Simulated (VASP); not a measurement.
# TlCl (Pm-3m) in VASP: settings compared

The runs below take TlCl through equation of state, band structure, with PBE+TS, LDA, PBE, PBEsol.

Program: VASP 6.6.1. These are calculated values, not measurements. Logs are shortened: lines on timing, memory, paths and dates and some standing lists are left out, and cuts for length are marked.

## Step 1: The crystal as given

The structure is cubic, space group Pm-3m (No. 221). Conventional cell: a = 3.834 Å, b = 3.834 Å, c = 3.834 Å, α = 90.00°, β = 90.00°, γ = 90.00°. Tl (site symmetry m-3m) is surrounded by 8 Cl at 3.32 Å. Cl (site symmetry m-3m) has 8 Tl at 3.32 Å as nearest neighbours.

## Step 2: Equation of state, PBE+TS

The input, run.py:

```python
from ase.calculators.vasp import Vasp
from ase.eos import EquationOfState
from ase.io import Trajectory
from ase.spacegroup import crystal
from ase.units import GPa

atoms = crystal(
    ['Tl', 'Cl'],
    basis=[[0.0, 0.0, 0.0], [0.5, 0.5, 0.5]],
    spacegroup=221,
    setting=1,
    cellpar=[3.834, 3.834, 3.834, 90.0, 90.0, 90.0],
    primitive_cell=True,
)
calc = Vasp(
    directory='calc',
    xc='pbe',
    pp='PBE',
    setups='recommended',
    prec='Accurate',
    encut=520,
    ediff=1e-06,
    ismear=0,
    sigma=0.05,
    lreal=False,
    lasph=True,
    nelm=100,
    algo='Normal',
    isif=2,
    lwave=False,
    lcharg=False,
    ivdw=2,
    kpts=[7, 7, 7],
    gamma=True,
)
atoms.calc = calc
cell = atoms.cell.copy()
volumes, energies = [], []
traj = Trajectory('eos.traj', 'w')
for x in [0.94, 0.96, 0.98, 1.0, 1.02, 1.04, 1.06]:
    atoms.set_cell(cell * x ** (1 / 3), scale_atoms=True)
    volumes.append(atoms.get_volume())
    energies.append(atoms.get_potential_energy())
    traj.write(atoms)
    print(f'{x:5.2f} {volumes[-1]:12.5f} {energies[-1]:14.6f}')

v0, e0, B = EquationOfState(volumes, energies, eos='birchmurnaghan').fit()
print(f'V0 = {v0:.4f} A^3, E0 = {e0:.6f} eV, B = {B / GPa:.2f} GPa')
```

Potentials or basis: VASP PAW PBE potentials, release 64 (Tl_d, Cl).

Run with:

```console
$ python run.py
```

Output:

```text
0.94     52.97661      -6.485967
 0.96     54.10377      -6.506650
 0.98     55.23094      -6.522345
 1.00     56.35810      -6.533555
 1.02     57.48526      -6.540542
 1.04     58.61242      -6.543824
 1.06     59.73958      -6.543645
V0 = 59.1104 A^3, E0 = -6.544149 eV, B = 24.62 GPa
```

OUTCAR:

```text
ENCUT = 520.000000
   EDIFF = 1.00e-06
   GGA = PE
   PREC = Accurate
   ISIF = 2
   ISMEAR = 0
   NELM = 100
   IVDW = 2
   LASPH = .TRUE.
   LREAL = .FALSE.
  IVDW =   2

 ion  position               nearest neighbor table
   1  0.000  0.000  0.000-   2 3.39   2 3.39   2 3.39   2 3.39   2 3.39   2 3.39   2 3.39   2 3.39

   2  0.500  0.500  0.500-   1 3.39   1 3.39   1 3.39   1 3.39   1 3.39   1 3.39   1 3.39   1 3.39

  LATTYP: Found a simple cubic cell.
 ALAT       =     3.9091955612

  Lattice vectors:

 A1 = (   3.9091955612,   0.0000000000,   0.0000000000)
 A2 = (   0.0000000000,   3.9091955612,   0.0000000000)
 A3 = (   0.0000000000,   0.0000000000,   3.9091955612)

Analysis of symmetry for initial positions (statically):
=====================================================================
 Subroutine PRICEL returns:
 Original cell was already a primitive cell.

 Routine SETGRP: Setting up the symmetry group for a
 simple cubic supercell.

 Subroutine GETGRP returns: Found 48 space group operations
 (whereof 48 operations were pure point group operations)
 out of a pool of 48 trial point group operations.

The static configuration has the point symmetry O_h .

Analysis of symmetry for dynamics (positions and initial velocities):
=====================================================================
 Subroutine PRICEL returns:
 Original cell was already a primitive cell.

 Routine SETGRP: Setting up the symmetry group for a
 simple cubic supercell.

 Subroutine GETGRP returns: Found 48 space group operations
 (whereof 48 operations were pure point group operations)
 out of a pool of 48 trial point group operations.

The dynamic configuration has the point symmetry O_h .

 Subroutine INISYM returns: Found 48 space group operations
 (whereof 48 operations are pure point group operations),
 and found     1 'primitive' translations

----------------------------------------------------------------------------------------

                                     Primitive cell

  volume of cell :      59.7396

  direct lattice vectors                    reciprocal lattice vectors
     3.909195561  0.000000000  0.000000000     0.255807105  0.000000000  0.000000000
     0.000000000  3.909195561  0.000000000     0.000000000  0.255807105  0.000000000
     0.000000000  0.000000000  3.909195561     0.000000000  0.000000000  0.255807105

  length of vectors
     3.909195561  3.909195561  3.909195561     0.255807105  0.255807105  0.255807105

  position of ions in fractional coordinates (direct lattice)
     0.000000000  0.000000000  0.000000000
     0.500000000  0.500000000  0.500000000

  ion indices of the primitive-cell ions
   primitive index   ion index
                 1           1
                 2           2

----------------------------------------------------------------------------------------

 KPOINTS: KPOINTS created by Atomic Simulation Env

Automatic generation of k-mesh.
[... 44 lines left out ...]
   number of dos      NEDOS =    301   number of ions     NIONS =      2
   total plane-waves  NPLWV =  27000
   dimension x,y,z NGX =    30 NGY =   30 NGZ =   30
   dimension x,y,z NGXF=    60 NGYF=   60 NGZF=   60
   ions per type =               1   1
   NGX,Y,Z   is equivalent  to a cutoff of  12.76, 12.76, 12.76 a.u.
   NGXF,Y,Z  is equivalent  to a cutoff of  25.52, 25.52, 25.52 a.u.
 SYSTEM =  unknown system
   PREC   = accura    normal or accurate (medium, high low for compatibility)
   ISTART =      0    job   : 0-new  1-cont  2-samecut
   ICHARG =      2    charge: 1-file 2-atom 10-const
   ISPIN  =      1    spin polarized calculation?
   LNONCOLLINEAR =      F non collinear calculations
   LSORBIT =      F    spin-orbit coupling
   LASPH  =      T    aspherical Exc in radial PAW
   ENCUT  =  520.0 eV  38.22 Ry    6.18 a.u.   7.27  7.27  7.27*2*pi/ulx,y,z
   NELM   =    100;   NELMIN=  2; NELMDL=  0     # of ELM steps
   EDIFF  = 0.1E-05   stopping-criterion for ELM
   LREAL  =      F    real-space projection
   EDIFFG = 0.1E-04   stopping-criterion for IOM
   NSW    =      0    number of steps for IOM
   IBRION =     -1    ionic relax: 0-MD 1-quasi-New 2-CG
   NFREE  =      0    steps in history (QN), initial steepest desc. (CG)
   ISIF   =      2    stress and relaxation
   ISYM   =      2    0-nonsym 1-usesym 2-fastsym
   POTIM  = 0.5000    time-step for ionic-motion
   TEBEG  =    0.0;   TEEND  =   0.0 temperature during run
   PSTRESS=    0.0 pullay stress
   NELECT =      20.0000    total number of electrons
   NUPDOWN=      -1.0000    fix difference up-down
   EMIN   =  10.00;   EMAX   =-10.00  energy-range for DOS
   EFERMI =   0.00;   METHOD = LEGACY
   ISMEAR =     0;   SIGMA  =   0.05  broadening in eV -4-tet -1-fermi 0-gaus
   EFERMI_NEDOS =   21; number of points for ismear=-14 and -15
   IALGO  =     38    algorithm
   IMIX   =      4    mixing-type and parameters
     AMIX     =   0.40;   BMIX     =  1.00
     AMIX_MAG =   1.60;   BMIX_MAG =  1.00
  volume/ion in A,a.u.               =      29.87       201.57
  Fermi-wavevector in a.u.,A,eV,Ry     =   1.136748  2.148142 17.581386  1.292195
  Thomas-Fermi vector in A             =   2.273453
   LORBIT       =      0    0 simple, 1 ext, 2 COOP (PROOUT), +10 PAW based schemes
   GGA     = PE    functional components
   LHFCALC =     F    Hartree Fock is set to
   AEXX    =    0.0000 exact exchange contribution
   IVDW    =     2    specifies the selected vdW correction
   LEPSILON=     F    determine dielectric tensor
   LRPA    =     F    only Hartree local field effects (RPA)
 non-spin polarized calculation
 Gauss-broadening in eV      SIGMA  =   0.05
  energy-cutoff  :      520.00
  volume of cell :       59.74
 maximum number of plane-waves:      1622
 NGX is ok and might be reduce to    30
   NGX = 15   NGY = 15   NGZ = 15

 number of electron      19.9999992 magnetization

 Free energy of the ion-electron system (eV)
  ---------------------------------------------------
  ext. energy  EPLUGINS =         0.00000000
  ---------------------------------------------------
  free energy    TOTEN  =        -6.01551229 eV

  energy without entropy =       -6.01551229  energy(sigma->0) =       -6.01551229

 E-fermi :   2.1519     XC(G=0):  -8.8567

 val. band max:        1.9434107737   @ k =   0.4286   0.0000   0.0000
 cond. band min:       4.5594166071   @ k =   0.4286   0.0000   0.0000
 fundamental gap:      2.6160058333
 Fermi energy:         2.1518790816

 k-point     1 :       0.0000    0.0000    0.0000
  band No.  band energies     occupation
      1     -11.3486      2.00000
      2      -7.7445      2.00000
      3      -7.7445      2.00000
      4      -7.5370      2.00000
      5      -7.5370      2.00000
      6      -7.5370      2.00000
      7      -2.3370      2.00000
      8       0.8199      2.00000
      9       0.8199      2.00000
     10       0.8199      2.00000
     11       9.6878      0.00000
     12       9.6878      0.00000
     13       9.6878      0.00000
     14      10.0640      0.00000
[... 309 lines left out ...]
      1     -10.9136      2.00000
      2      -7.6732      2.00000
      3      -7.6732      2.00000
      4      -7.6543      2.00000
      5      -7.4949      2.00000
      6      -7.4949      2.00000
      7      -0.4780      2.00000
      8       0.3348      2.00000
      9       0.3348      2.00000
     10       0.3529      2.00000
     11       5.0557      0.00000
     12       5.0557      0.00000
     13       5.5187      0.00000
     14      13.9589      0.00000

------------------------ aborting loop because EDIFF is reached ----------------------------------------

  Hirshfeld charges:
            ion         q(e)
   ------------------------------
      1     Tl       0.27658737
      2     Cl      -0.27658737

  Tkatchenko/Scheffler method for vdW energy calculation

  Number of pair interactions contributing to vdW energy:   26208

  Edisp (eV):   -0.52813

  FORCE on cell =-STRESS in cart. coord.  units (eV):
  Direction    XX          YY          ZZ          XY          YZ          ZX
  --------------------------------------------------------------------------------------
  -------------------------------------------------------------------------------------
  Total      -0.11328    -0.11328    -0.11328     0.00000     0.00000     0.00000
  in kB      -3.03801    -3.03801    -3.03801     0.00000     0.00000     0.00000
  external pressure =       -3.04 kB  Pullay stress =        0.00 kB

 VOLUME and BASIS-vectors are now :
 -----------------------------------------------------------------------------
  energy-cutoff  :      520.00
  volume of cell :       59.74
      direct lattice vectors                 reciprocal lattice vectors
     3.909195561  0.000000000  0.000000000     0.255807105  0.000000000  0.000000000
     0.000000000  3.909195561  0.000000000     0.000000000  0.255807105  0.000000000
     0.000000000  0.000000000  3.909195561     0.000000000  0.000000000  0.255807105

 POSITION                                       TOTAL-FORCE (eV/Angst)
 -----------------------------------------------------------------------------------
      0.00000      0.00000      0.00000         0.000000      0.000000      0.000000
      1.95460      1.95460      1.95460         0.000000      0.000000      0.000000
 -----------------------------------------------------------------------------------
    total drift:                                0.000000      0.000000     -0.000000

  FREE ENERGIE OF THE ION-ELECTRON SYSTEM (eV)
  ---------------------------------------------------
  free  energy   TOTEN  =        -6.5436452255 eV

  energy  without entropy=       -6.5436452255  energy(sigma->0) =       -6.54364523
```

INCAR:

```text
ENCUT = 520.000000
SIGMA = 0.050000
EDIFF = 1.00e-06
ALGO = Normal
GGA = PE
PREC = Accurate
ISIF = 2
ISMEAR = 0
NELM = 100
IVDW = 2
LASPH = .TRUE.
LCHARG = .FALSE.
LWAVE = .FALSE.
LREAL = .FALSE.
```

Wall time 76 s (1 thread of Intel Xeon 6975P-C (Granite Rapids), shared host); peak memory 0.17 GiB.

What came out:

| Quantity | Value |
| --- | --- |
| Equilibrium volume | 29.56 Å³/atom |
| Bulk modulus | 25 GPa |
| Pressure derivative of the bulk modulus | 3.8 |
| Hirshfeld charges | Tl +0.28; Cl -0.28 e |

Energy against volume, from the lowest point:
```tsv
volume (Å³/atom)	energy (meV/atom)
26.488	28.93
27.052	18.59
27.615	10.74
28.179	5.13
28.743	1.64
29.306	0.00
29.870	0.09
```

The run has no spin-orbit coupling, so splittings on Tl are missing. Zero-point motion and thermal expansion aren't in these numbers.

## Step 3: Band structure, LDA

The input, POSCAR:

```
TlCl
1.0
    3.8340000000      0.0000000000      0.0000000000
    0.0000000000      3.8340000000      0.0000000000
    0.0000000000      0.0000000000      3.8340000000
Tl Cl
1 1
Direct
    0.0000000000      0.0000000000      0.0000000000
    0.5000000000      0.5000000000      0.5000000000
```

The input, INCAR.step1:

```
  ALGO = Normal
  EDIFF = 1E-7
  ENCUT = 520
  ISIF = 2
  ISMEAR = 0
  LASPH = T
  LCHARG = T
  LREAL = F
  LWAVE = F
  NELM = 100
  PREC = Accurate
  SIGMA = 0.02
```

The input, KPOINTS.step1:

```
k-points
0
Gamma
  8 8 8
```

The input, INCAR.step2:

```
  ALGO = Normal
  EDIFF = 1E-7
  ENCUT = 520
  ICHARG = 11
  ISIF = 2
  ISMEAR = 0
  LASPH = T
  LCHARG = F
  LREAL = F
  LWAVE = F
  NELM = 100
  PREC = Accurate
  SIGMA = 0.05
```

The input, KPOINTS.step2:

```
path GXMGRX,MR
20
line-mode
reciprocal
 0.0000000000  0.0000000000  0.0000000000  G
 0.0000000000  0.5000000000  0.0000000000  X

 0.0000000000  0.5000000000  0.0000000000  X
 0.5000000000  0.5000000000  0.0000000000  M

 0.5000000000  0.5000000000  0.0000000000  M
 0.0000000000  0.0000000000  0.0000000000  G

 0.0000000000  0.0000000000  0.0000000000  G
 0.5000000000  0.5000000000  0.5000000000  R

 0.5000000000  0.5000000000  0.5000000000  R
 0.0000000000  0.5000000000  0.0000000000  X

 0.5000000000  0.5000000000  0.0000000000  M
 0.5000000000  0.5000000000  0.5000000000  R
```

Potentials or basis: VASP PAW LDA potentials, release 64 (Tl_d, Cl).

Run with:

```console
$ cat potpaw_LDA.64/Tl_d/POTCAR potpaw_LDA.64/Cl/POTCAR > POTCAR
$ cp INCAR.step1 INCAR
$ cp KPOINTS.step1 KPOINTS
$ mpirun -np 1 vasp_std > vasp.out
$ cp INCAR.step2 INCAR
$ cp KPOINTS.step2 KPOINTS
$ mpirun -np 1 vasp_std > vasp.out
```

Run time: 53 s. Hardware: 1 thread of Intel Xeon Platinum 8259CL at 2.50GHz (Skylake/Cascade Lake), shared host; peak memory 0.21 GiB.

It converged, with:

| Property | Result |
| --- | --- |
| Band gap on the k mesh | 1.84 eV, direct |
| Band gap along the path | 1.84 eV, direct |

Levels at the corners of the path, in eV from the valence-band top:
```csv
point,band 6,band 7,band 8,band 9,band 10,band 11,band 12,band 13,band 14
Γ,-9.68,-4.68,-1.54,-1.54,-1.54,7.61,7.61,7.64,7.64
X,-9.67,-5.57,-1.08,-1.08,0.00,1.84,6.38,6.38,8.57
X,-9.67,-5.57,-1.08,-1.08,0.00,1.84,6.38,6.38,8.57
M,-9.61,-3.48,-3.06,-3.06,-1.04,4.72,4.72,8.19,8.29
M,-9.61,-3.48,-3.06,-3.06,-1.04,4.72,4.72,8.19,8.29
Γ,-9.68,-4.68,-1.54,-1.54,-1.54,7.61,7.61,7.64,7.64
Γ,-9.68,-4.68,-1.54,-1.54,-1.54,7.61,7.62,7.64,7.64
R,-9.60,-2.24,-2.04,-2.04,-2.04,2.31,2.31,2.31,12.58
R,-9.60,-2.24,-2.04,-2.04,-2.04,2.31,2.31,2.31,12.58
X,-9.67,-5.57,-1.08,-1.08,0.00,1.84,6.38,6.38,8.57
M,-9.61,-3.48,-3.06,-3.06,-1.04,4.72,4.72,8.19,8.29
R,-9.60,-2.24,-2.04,-2.04,-2.04,2.31,2.31,2.31,12.58
```

Caveat: the log is that of the step along the path at fixed density, whose energy, stress, charges and moments have no meaning; spin-orbit coupling is left out, which as a rule narrows the gap of such compounds by several tenths of an eV.

## Step 4: Band structure, PBE

POSCAR is that of step 3.

Changes to INCAR.step1 since step 3:

```diff
@@ -3,2 +3,3 @@
   ENCUT = 520
+  GGA = PE
   ISIF = 2
```

KPOINTS.step1 is that of step 3.

Changes to INCAR.step2 since step 3:

```diff
@@ -3,2 +3,3 @@
   ENCUT = 520
+  GGA = PE
   ICHARG = 11
```

KPOINTS.step2 is that of step 3.

Potentials or basis: VASP PAW PBE potentials, release 64 (Tl_d, Cl).

Run with:

```console
$ cat potpaw_PBE.64/Tl_d/POTCAR potpaw_PBE.64/Cl/POTCAR > POTCAR
$ cp INCAR.step1 INCAR
$ cp KPOINTS.step1 KPOINTS
$ mpirun -np 1 vasp_std > vasp.out
$ cp INCAR.step2 INCAR
$ cp KPOINTS.step2 KPOINTS
$ mpirun -np 1 vasp_std > vasp.out
```

It took 56 s on 1 thread of Intel Xeon Platinum 8259CL at 2.50GHz (Skylake/Cascade Lake), shared host; peak memory 0.23 GiB.

Results (log left out):

```yaml
Band_gap_on_the_k_mesh: 2.08 eV, direct
Band_gap_along_the_path: 2.08 eV, direct
```

Levels at the corners of the path, in eV from the valence-band top:
| point | band 8 | band 9 | band 10 | band 11 | band 12 | band 13 |
| --- | --- | --- | --- | --- | --- | --- |
| Γ | -1.53 | -1.53 | -1.53 | 7.82 | 7.82 | 7.82 |
| X | -1.10 | -1.10 | 0.00 | 2.08 | 6.57 | 6.57 |
| X | -1.10 | -1.10 | 0.00 | 2.08 | 6.57 | 6.57 |
| M | -2.99 | -2.99 | -1.05 | 4.89 | 4.89 | 8.44 |
| M | -2.99 | -2.99 | -1.05 | 4.89 | 4.89 | 8.44 |
| Γ | -1.53 | -1.53 | -1.53 | 7.82 | 7.82 | 7.83 |
| Γ | -1.53 | -1.53 | -1.53 | 7.82 | 7.82 | 7.82 |
| R | -2.02 | -2.02 | -2.02 | 2.54 | 2.54 | 2.54 |
| R | -2.02 | -2.02 | -2.02 | 2.54 | 2.54 | 2.54 |
| X | -1.10 | -1.10 | 0.00 | 2.08 | 6.57 | 6.57 |
| M | -2.99 | -2.99 | -1.05 | 4.89 | 4.89 | 8.44 |
| R | -2.02 | -2.02 | -2.02 | 2.54 | 2.54 | 2.54 |

Caveat: the log is that of the step along the path at fixed density, whose energy, stress, charges and moments have no meaning; spin-orbit coupling is left out, which as a rule narrows the gap of such compounds by several tenths of an eV.

[end of part 1 of 2]
